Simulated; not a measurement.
## MgZn₂O₃: from a migration barrier to a jump rate

Computed with an electronic-structure code, DFT PBE, scalar-relativistic, plane waves, PAW. Cutoff 420 eV, Γ-centred 6×6×4 k-points, Gaussian smearing of 0.05 eV. No spin polarisation.

In a supercell of 24 sites an atom of Mg jumps into a neighbouring Mg vacancy, a = 3.05 Å from site to site in the perfect crystal, with a cell charge of -2 (uniform background, no finite-size correction). The half-way point, relaxed in its symmetry, lies 1.474 eV above the relaxed vacancy. Take it as the barrier; the order of the saddle wasn't checked, and the cell is small.

Problem. With an assumed attempt frequency of 10¹³ s⁻¹, how often does the jump happen, and how fast does the vacancy diffuse?

Solution. Transition-state theory gives Γ = ν exp(−E/k_BT), and one such jump direction contributes Γa²/6 to the vacancy's diffusion coefficient averaged over directions:

```csv
T (K),E/k_BT,Γ (1/s),Γa²/6 (cm²/s)
300,57.0,1.7 × 10^-12,2.7 × 10^-28
600,28.5,4.2 × 10^0,6.4 × 10^-16
1000,17.1,3.7 × 10^5,5.8 × 10^-11
1500,11.4,1.1 × 10^8,1.7 × 10^-8
```

The rate reaches one jump a second at T = E/(k_B ln 10¹³) = 571 K. The number of equivalent jumps multiplies D if they link up through the crystal; a hop between two sites alone gives no long-range diffusion, which then waits on a higher barrier. In either case the atoms' own diffusion carries the vacancy concentration and a correlation factor besides. Rows above the melting point are formal, and so are rows where E/k_BT falls under about 3, since the theory needs rare jumps.

Problem. How much does an error of 0.1 eV in the barrier matter?

Solution. It multiplies the rate by exp(0.1 eV/k_BT): 48 at 300 K and 3.2 at 1000 K, more than the usual doubt about ν at low temperature.

Cost: 2 runs of about 21 core-minutes in all, on Arm Neoverse V2 (shared hosts).